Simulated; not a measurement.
Crystal: Ti2SnC.

```
Sn Ti C
1.0
     3.17017    0.00000    0.00000
    -1.58509    2.74545    0.00000
     0.00000    0.00000   13.69520
Sn Ti C
2 4 2
Cartesian
  1.5851 0.9152 3.4238
  0.0000 1.8303 10.2714
  1.5851 0.9152 12.5812
  1.5851 0.9152 7.9616
  0.0000 1.8303 5.7336
  0.0000 1.8303 1.1140
  0.0000 0.0000 6.8476
  0.0000 0.0000 0.0000
```

The cell comes from a database or a generator and needn't be the stable form of this composition.

Base run:

- Program: an electronic-structure code
- Functional: LDA
- Potentials or basis: built-in PAW
- Cutoff: 420 eV
- Density cutoff: 1680 eV
- k mesh: 10 × 10 × 2
- Occupations: fermi-dirac, width 0.05 eV
- Spin: no spin polarisation

Its results: band gap on the k mesh none (metal or under the smearing width); pressure -8.0 GPa; largest force 0.376 eV/Å.

The run is repeated on the same cell with these changes: functional from LDA to r2SCAN; cutoff from 420 eV to 500 eV; density cutoff from 1680 eV to 2000 eV. What comes out?

Band gap on the k mesh none (metal or under the smearing width); pressure -0.4 GPa; largest force 0.082 eV/Å.

Caveats: the PAW data sets come from PBE, with cores solved anew for the run's functional, which leaves a small shift of forces and pressure.

Not every run made on this cell is shown here.

Wall times with 8 atoms in the input: LDA band structure, 11 s on 4 threads of Arm Neoverse V1; r2SCAN band structure, 34 s on 4 threads of Intel Xeon at 2.5 GHz (Skylake/Cascade Lake). Each time covers all that its run computed. The hosts were shared, so the times are rough. The program was a development build.
